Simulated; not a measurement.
A run of the program is set up as follows.

The input input.yaml:

```yaml
crystal:
  lattice:
    - [3.55716446, 0.0, 0.0]
    - [-2.0396088662, 2.9143463536, 0.0]
    - [0.0, 0.0, 8.628783]
  atoms:
    - { symbol: Lu, position: [0.0, 0.0, 0.0] }
    - { symbol: Sb, position: [1.0, 0.5, 0.288573] }
    - { symbol: Sb, position: [0.5, 0.0, 0.711427] }
hamiltonian:
  xc: pbe
  pseudopotentials: { kind: paw }
kpoints:
  mp_grid: { grid: [9, 9, 3] }
scf:
  occupations: { method: gaussian, width: 0.05 }
output:
  forces: true
  stress: true
  eigenvalues: true
```

Potentials or basis: built-in PAW.

Run with:

```bash
$ dft run input.yaml --threads 2 --pin off --max-ram 5632MiB --backend cpu --events-out ev --progress --plain --runs-dir out
```

(1) Estimate the pressure.

(2) Estimate the band gap on the k mesh.

## Answers

(1) -0.4 GPa.

(2) none (metal or under the smearing width).

The PBE single point behind this (3 atoms in its input) took 5.5 s (wall time) on 2 threads of AMD EPYC 7R13 (Zen 3), with a peak memory of 0.47 GiB. The host was shared with other jobs. The program was a development build.
